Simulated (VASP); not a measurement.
A run of VASP 6.6.1 is set up as follows.

File INCAR:

```
SYSTEM = AgBr
PREC = Accurate ; ENCUT = 520
EDIFF = 1E-6 ; ISMEAR = -1
SIGMA = 0.02 ; LREAL = .FALSE.
LASPH = .TRUE. ; NELM = 60
ALGO = Normal ; ISIF = 2
LWAVE = .FALSE. ; LCHARG = .TRUE.
LNONCOLLINEAR = .TRUE. ; MAGMOM = 0 0 0 0 0 0
LORBIT = 11 ; LSORBIT = .TRUE.
GGA_COMPAT = .FALSE. ; LMAXMIX = 4
METAGGA = R2SCAN ; LMIXTAU = .TRUE.
IVDW = 13 ; VDW_S6 = 1.0
VDW_S8 = 0.6018749 ; VDW_A1 = 0.51559235
VDW_A2 = 5.77342911 ; LVHAR = .TRUE.
NBANDS = 30
```

KPOINTS

```
Automatic mesh
0
G
  6 6 6
  0 0 0
```

File POSCAR:

```
AgBr
4.1124
    0.000000000000      0.707110072683      0.707110072683
    0.707110072683      0.000000000000      0.707110072683
    0.707110072683      0.707110072683      0.000000000000
Ag Br
1 1
Direct
    0.0000000000      0.0000000000      0.0000000000
    0.5000000000      0.5000000000      0.5000000000
```

Potentials or basis: VASP PAW PBE potentials, release 64 (Ag, Br).

Run with:

```console
$ cat potpaw_PBE.64/Ag/POTCAR potpaw_PBE.64/Br/POTCAR > POTCAR
$ mpirun -np 1 vasp_ncl > vasp.out
```

Q: Predict the dispersion energy per atom.

A: -0.128 eV.

Q: What does it give for the pressure?

A: -1.5 GPa.

Caveat: the PAW data sets were made with another functional, which shifts forces and pressure a little.

Time and hardware: the r2SCAN+D4 single point with spin-orbit coupling behind this (2 atoms in its input) took 5 min on one MPI rank of Intel Xeon Platinum 8488C (Sapphire Rapids). The host was shared, so the time is rough.
